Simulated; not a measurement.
PdPt:

```
Pt Pd
1.0
     1.38340    0.79871    4.56037
    -1.38340    0.79871    4.56037
     0.00000   -1.59741    4.56037
Pt Pd
1 1
Direct
  0.50000 0.50000 0.50000
  0.00000 0.00000 0.00000
```

The cell comes from a database or a generator and needn't be the stable form of this composition.

Base run:

* Program: an electronic-structure code
* Functional: PBEsol
* Potentials or basis: all-electron LAPW, scalar-relativistic
* Cutoff: 272 eV (chosen from the basis error)
* Basis error allowed: 0.001 eV/atom
* k mesh: 11 × 11 × 11
* Occupations: fermi-dirac, width 0.05 eV
* Spin: no spin polarisation

Its results: pressure -5.8 GPa.

Task: The run is repeated on the same cell with these changes: functional from PBEsol to LDA. What comes out?

Result: Pressure -11.3 GPa.

LDA binds more tightly than PBEsol, so the same cell stands under less pressure.

Wall times with 2 atoms in the input: LDA band structure, 76 s; PBEsol band structure, 79 s. They ran on one thread of Arm Neoverse V2. Each time covers all that its run computed. The hosts were shared, and the program was a development build.
